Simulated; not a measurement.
# GaN: the change of pressure with volume scale

Results calculated with an electronic-structure code, not measured. Free energy against uniform scaling of the volume at fixed shape and fractions; periodic cell, basis, potentials, k mesh and filling as listed.

The cell before it is scaled or strained (space group Fm-3m, No. 225):
```
CELL_PARAMETERS angstrom
0.00000 2.13520 2.13520
2.13520 0.00000 2.13520
2.13520 2.13520 0.00000
ATOMIC_POSITIONS crystal
Ga 0.00000 0.00000 0.00000
N 0.50000 0.50000 0.50000
```

Settings of every row: functional LDA; dispersion none; potentials PAW; wave cutoff 450 eV; density cutoff 1800 eV; k mesh 8x8x8; k shift 0x0x0; occupations fermi dirac; smearing width 0.05 eV; spin none.

Limits: coarse k mesh, up to 40 meV an atom off; the cell comes from a prototype or a list of computed structures and needn't be the stable phase.

| row | volume scale | V (Å³/atom) | pressure (GPa) | energy above lowest point (meV/atom) |
| --- | --- | --- | --- | --- |
| 1 | 0.92 | 8.956 | 5.14 | 2.2 |
| 2 | 0.9467 | 9.216 | ? | ? |
| 3 | 0.9733 | 9.475 | -8.38 | 8.6 |
| 4 | 1 | 9.735 | -13.59 | 26.6 |
| 5 | 1.0267 | 9.994 | -17.87 | 52.2 |
| 6 | 1.0533 | 10.253 | -21.6 | 84.2 |
| 7 | 1.08 | 10.513 | -24.87 | 121.9 |

Question: what pressure should row 2 give?

Worked fit of pressure. Take u = (V_r/V)^(2/3) − 1 with V_r = 9.8645 Å³ an atom, which is twice the finite (Eulerian) strain; such expansions in the strain, on which the Birch-Murnaghan equation of state is built, carry the rest volume and the bulk modulus. The shown rows have u = 0.06653, 0.02722, 0.00885, -0.00866, -0.02542, -0.04156. Least squares give pressure = −15.806 + 247.38 × u + 825.6 × u² + 2837 × u³ GPa; a parabola predicts inner rows, each left out in turn, worse (root mean square 0.14 against 0.06 GPa). The rows lie off it by 0.00, 0.02, -0.04, 0.02, 0.01, -0.01. The pressure vanishes at u = 0.0529, or V = 9.131 Å³ an atom, and there the bulk modulus at fixed shape and fractions is B = −V dP/dV = (2/3)(1 + u) dP/du = 252 GPa. The withheld row has u = 0.04638, so the fit gives −15.806 + 247.38 × (0.04638) + 825.6 × (0.04638)² + 2837 × (0.04638)³ = -2.27 GPa.

The calculation gave -2.17 GPa. The fit lies 0.10 GPa (4.6 % of the value, 0.33 % of the column's range) below it; its largest miss of a shown row is 0.04 GPa.

The other values of row 2: energy above lowest point 0 meV/atom.

Time and hardware: 7 timed runs behind this (inputs of 2 atoms) needed 1.2 to 2.2 s of wall time each (median 1.8 s), on one thread of Arm Neoverse V2. The hosts were shared, so the times are rough. The program was a development build.
